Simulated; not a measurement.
**MnRh (P4/mmm): the volume from the results**

```
Mn Rh
1.0
     2.77893    0.00000    0.00000
     0.00000    2.77893    0.00000
     0.00000    0.00000    3.56000
Mn Rh
1 1
Direct
  0.00000 0.00000 0.00000
  0.50000 0.50000 0.50000
```

The reference geometry is a structure as deposited in COD; nothing is relaxed.

Functional, mesh and filling: PBE, 12×12×9 k mesh, Fermi–Dirac smearing of 0.05 eV. PAW means the program on its default frozen-core files. Site moments are integrated in spheres about the atoms. Start moments (μB): Mn1 4.

The cell is scaled evenly, and every run starts from the same moments. Some of the runs:

```json
{"V/V₀": "0.72", "cell moment (μB)": "0.32", "largest site moment (μB)": "0.31", "F − F(V₀) (meV/atom)": "836", "pressure (GPa)": "107.3"}
{"V/V₀": "1", "cell moment (μB)": "3.44", "largest site moment (μB)": "3.25", "F − F(V₀) (meV/atom)": "0", "pressure (GPa)": "0.7"}
{"V/V₀": "1.1", "cell moment (μB)": "3.76", "largest site moment (μB)": "3.58", "F − F(V₀) (meV/atom)": "52", "pressure (GPa)": "-11.7"}
```

Task: Another run of the series gave cell moment (μB) = 3.95, largest site moment (μB) = 3.78, F − F(V₀) (meV/atom) = 153, pressure (GPa) = -17.5. At which V/V₀ was it made?
A. 1.05
B. 0.9
C. 1.18
D. 0.85
E. 0.8
F. 0.95

Result: C. V/V₀ = 1.18.

Task: Another run of the series gave cell moment (μB) = 1.37, largest site moment (μB) = 1.36, F − F(V₀) (meV/atom) = 148, pressure (GPa) = 26.0. At which V/V₀ was it made?
A. 1.05
B. 0.95
C. 0.85
D. 0.9
E. 0.8
F. 1.18

Result: C. V/V₀ = 0.85.

The whole series:

```
V/V₀  cell moment (μB)  largest site moment (μB)  F − F(V₀) (meV/atom)  pressure (GPa)
0.72              0.32                      0.31                   836           107.3
 0.8              1.15                      1.13                   308            50.1
0.85              1.37                      1.36                   148            26.0
 0.9              1.81                      1.79                    72            10.5
0.95              3.12                      2.98                    21             9.3
   1              3.44                      3.25                     0             0.7
1.05              3.63                      3.44                    12            -6.3
 1.1              3.76                      3.58                    52           -11.7
1.18              3.95                      3.78                   153           -17.5
```

Under strong compression frozen cores are worth checking against an all-electron run. The runs typed with the search for lower states off end where their start leads. These are results for the start and cell typed. The real compound can order otherwise, in a larger cell, or not at all, since semilocal functionals at zero temperature often overstate magnetism.

Run times: 9 timed runs behind this (inputs of 2 atoms) took 16 to 95 s of wall time each (median 17 s), on one thread of Arm Neoverse V1. Launch command: `dft run input.yaml --threads 1 --pin off --max-ram 3072MiB --backend cpu --events-out ev --progress --plain --runs-dir out`. The hosts were shared with other jobs. The program was a development build.
